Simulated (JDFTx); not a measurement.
# ThAs under changes of volume

One of the cells (27.156 Å³/atom); the others are scaled copies at fixed shape and fractional positions:

```
Th As
1.0
     0.00000    3.00578    3.00578
     3.00578    0.00000    3.00578
     3.00578    3.00578    0.00000
Th As
1 1
Direct
  0.00000 0.00000 0.00000
  0.50000 0.50000 0.50000
```

* Program: JDFTx 1.7.0 (patched build)
* Functional: PBE
* Potentials or basis: unnamed-code-NC-SR-PBE (Th) + PseudoDojo-SR-PBE-0.5-standard (As)
* Cutoff: 1143 eV
* Density cutoff: 9143 eV
* k mesh: 8 × 8 × 8
* Occupations: fermi-dirac, width 0.05 eV
* Spin: no spin polarisation

| volume (Å³/atom) | energy over the lowest point (meV/atom) | pressure (GPa) |
| --- | --- | --- |
| 25.559 | 33.79 | 7.0 |
| 26.091 | 14.71 | 4.5 |
| 26.624 | 3.72 | 2.2 |
| 27.156 | 0.00 | 0.1 |
| 27.689 | 2.83 | -1.7 |
| 28.221 | ? | ? |

Task: What does the run at 28.221 Å³/atom give?

Result: Energy over the lowest point 11.56 meV/atom; pressure -3.4 GPa.

Worked out: A Birch-Murnaghan fit of order 3 (a polynomial in V^(-2/3)) to the other rows has its minimum at 27.18 Å³/atom with B0 = V·E''(V) = 100 GPa and B' = 4.5. It gives 11.52 meV/atom at 28.221 Å³/atom, against the run's 11.56, and -dE/dV = -3.4 GPa, against -3.4.

Energies are extrapolated to zero smearing.

Time and hardware: 6 timed runs behind this (PBE equation of state; inputs of 2 atoms) took 3.4 to 3.8 min of wall time each (median 3.6 min), on one thread of Intel Xeon Platinum 8488C (Sapphire Rapids). Launch command: `jdftx -c 1 -i ThAs.in -o ThAs.out`. The hosts were shared with other jobs.
